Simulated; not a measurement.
# Co: the effect of functional

Crystal: Co.

```
Co
1.0
     2.47056    0.00000    0.00000
    -1.23528    2.13957    0.00000
     0.00000    0.00000    8.08823
Co
4
Direct
  0.66667 0.33333 0.75000
  0.00000 0.00000 0.50000
  0.33333 0.66667 0.25000
  0.00000 0.00000 0.00000
```

Alike in all runs:

* Program: an electronic-structure code
* Task: band structure
* Potentials or basis: all-electron LAPW, scalar-relativistic
* Cutoff: 290 eV (chosen from the basis error)
* Basis error allowed: 0.002 eV/atom
* k mesh: 12 × 12 × 4
* Occupations: fermi-dirac, width 0.05 eV
* Spin: collinear spin, ferromagnetic start
* Starting moments: [2.0, 2.0, 2.0, 2.0] μB

```tsv
functional	pressure (GPa)	moment (μB)
PBEsol	?	?
LDA	-14.7	6.36
r2SCAN	-0.1	7.08
```

**Question.** What does the run with functional PBEsol give?

**Answer.** Pressure -5.8 GPa; moment 6.59 μB.

Runs at the PBE level aren't shown here.

Cost: 3 timed runs behind this (inputs of 4 atoms) needed 15 to 26 s of wall time each, on 4 threads of Intel Xeon 6975P-C (Granite Rapids). The hosts were shared, and the program was a development build.
